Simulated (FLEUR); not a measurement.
# CuCl under changes of volume

One of the cells (21.250 Å³/atom); the others are scaled copies at fixed shape and fractional positions:

```xyz
4
Lattice="3.9100 0.0000 0.0000 -1.9550 3.3862 0.0000 0.0000 0.0000 6.4200" Properties=species:S:1:pos:R:3 pbc="T T T"
Cu    1.9550    1.1287    3.2100
Cu    0.0000    2.2574    0.0000
Cl    1.9550    1.1287    5.6817
Cl    0.0000    2.2574    2.4717
```

- Program: FLEUR MaX-R8.1 (later development tree)
- Functional: PBEsol
- Potentials or basis: all-electron
- Basis: FLAPW
- Kmax: 5.19 1/bohr
- k mesh: 8 × 8 × 4
- Occupations: fermi-dirac, width 0.05 eV
- Spin: no spin polarisation

```csv
volume (Å³/atom),energy over the lowest point (meV/atom),gap on the mesh (eV)
19.975,0.00,0.44
20.400,10.97,0.40
20.825,23.99,0.37
21.250,?,?
21.675,55.13,0.31
22.100,72.79,0.29
22.525,91.58,0.27
```

Question: What does the run at 21.250 Å³/atom give?

Answer: Energy over the lowest point 38.80 meV/atom; gap on the mesh 0.34 eV.

Worked out: A Birch-Murnaghan fit of order 3 (a polynomial in V^(-2/3)) to the other rows has no minimum within the range. It gives 38.79 meV/atom at 21.250 Å³/atom, against the run's 38.80. A straight line through the other rows of the gap, of slope -1.41 eV per unit of ln V (its deformation potential), gives 0.35 eV, against the run's 0.34.

Energies are extrapolated to zero smearing.

Cost: 7 timed runs behind this (PBEsol equation of state; inputs of 4 atoms) needed 2.8 to 4 min of wall time each (median 3.6 min), on 4 MPI ranks of Intel Xeon 6975P-C (Granite Rapids). Launch command: `inpgen -f crystal.txt -profile fastHighL; mpirun -n 4 fleur_MPI -pe_per_kpt 1`. The hosts were shared with other jobs, which can slow a run.
